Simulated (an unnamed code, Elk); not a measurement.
## Spin–orbit splittings in Ru

```
Ru
1.0
     2.70580    0.00000    0.00000
    -1.35290    2.34329    0.00000
     0.00000    0.00000    4.28190
Ru
2
Direct
  0.33333 0.66667 0.25000
  0.66667 0.33333 0.75000
```

Atoms are numbered in the order listed.

Conventional cell: a = 2.706 Å, b = 2.706 Å, c = 4.282 Å, α = 90.00°, β = 90.00°, γ = 120.00°. Ru (atom 1) has 12 Ru at 2.65 to 2.71 Å as nearest neighbours.

The cell is COD entry 9017842, as deposited and not checked against the literature; nothing was relaxed.

Levels of theory: DFT, PBE, all-electron APW+lo, Dirac cores, scalar-relativistic bands (Elk 11.2.3 with local patches); DFT, PBE, all-electron APW+lo, Dirac cores, scalar-relativistic bands with second-variational spin-orbit coupling (Elk 11.2.3 with local patches).

Settings: a Γ-centred 14×14×8 k mesh, Fermi–Dirac smearing of 0.0272 eV, R·Kmax = 8 on the mean sphere radius, lmax = 10, no spin polarisation; the unnamed code's LAPW agrees with Elk's plain run of this crystal in finding no gap (where the two part, Elk's levels and gaps are left out).

Levels between -6 and 4 eV, each run counted from its own valence-band top where it has a gap, else its Fermi level. Scalar levels are listed once for both spins; with the coupling every spinor state is counted. Levels near the edges of the range can cross them.

Problem. At Γ (0.000, 0.000, 0.000) the scalar-relativistic levels are -2.59 (×2), -2.42, -1.90 (×2), -1.38 (×2), 1.19 (×2), 1.29. What are they with spin–orbit coupling?

Solution. -2.73 (×2), -2.47 (×2), -2.46 (×2), -2.08 (×2), -1.78 (×2), -1.43 (×2), -1.29 (×2), 1.10 (×2), 1.28 (×2), 1.28 (×2).

Problem. At H (0.333, 0.333, 0.500) the scalar-relativistic levels are -4.70 (×2), -4.11 (×2), -2.71 (×2), -1.17 (×2), 1.25 (×2). What are they with spin–orbit coupling?

Solution. -4.74 (×2), -4.68 (×2), -4.13 (×2), -4.11 (×2), -2.76 (×2), -2.67 (×2), -1.28 (×2), -1.07 (×2), 1.22 (×2), 1.26 (×2).

Wall time of the runs with 2 atoms in the input: unnamed code, 34 s. They ran on one thread of Arm Neoverse N1 (where recorded). Some hosts were shared, and the unnamed code was a development build.
